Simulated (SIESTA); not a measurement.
Crystal: CuO (Tenorite).

```
Cu O
1.0
     2.34185   -1.71130    0.00000
     2.34185    1.71130    0.00000
    -0.85003    0.00000    5.05787
Cu O
2 2
Direct
  0.50000 0.00000 0.50000
  0.00000 0.50000 0.00000
  0.41840 0.58160 0.75000
  0.58160 0.41840 0.25000
```

* Program: SIESTA 5.4.2
* Task: single point
* Functional: PBEsol
* Potentials or basis: PseudoDojo 0.4 standard (PBEsol files)
* Basis: DZP (energy shift 0.003 Ry; two zetas on semicore shells)
* Grid cutoff: 800 Ry
* Energy shift: 0.003 Ry
* k mesh: 10 × 10 × 5
* Occupations: fermi-dirac, width 0.05 eV
* Spin: no spin polarisation

On this cell: pressure -1.5 GPa; largest force 0.206 eV/Å; band gap on the k mesh none (metal or under the smearing width).

The same run follows on a disturbed copy (atoms moved at random, drawn with an rms of 0.05 Å):

```
Cu O
1.0
     2.34185   -1.71130    0.00000
     2.34185    1.71130    0.00000
    -0.85003    0.00000    5.05787
Cu O
2 2
Direct
  0.50631 0.99109 0.50005
  0.99695 0.51187 0.00777
  0.41258 0.58217 0.75430
  0.57936 0.40935 0.25162
```

What does the disturbed cell give?

The energy (extrapolated to zero smearing) moves by +4.5 meV/atom; pressure -1.7 GPa; largest force 0.422 eV/Å; band gap on the k mesh none (metal or under the smearing width).

Forces in eV/Å, atoms in the order of the input:
```
Cu  -0.042  0.135  0.398
Cu  -0.191  0.033 -0.331
O    0.093 -0.334 -0.113
O    0.140  0.166  0.046
```

Stress tensor (GPa, compression positive):
```
-1.13 -0.22 -1.82
-0.22 -1.24 -0.48
-1.82 -0.48 -2.82
```

Caveats: short orbitals over semicore shells can move pressures by several GPa; the basis of atomic orbitals isn't converged, which shifts pressures, moduli and gaps; the run has no spin polarisation; semilocal functionals often make such compounds metallic where correlation or magnetic order opens a gap, which also shifts bond lengths.

Timing: of two timed runs behind this (PBEsol single point; inputs of 4 atoms), the shorter took 57 s of wall time and the longer 65 s, on one thread of Intel Xeon Platinum 8488C (Sapphire Rapids). Launch command of the longer: `siesta < CuO.fdf > CuO.out 2>&1`. The hosts were shared with other jobs, which can slow a run.
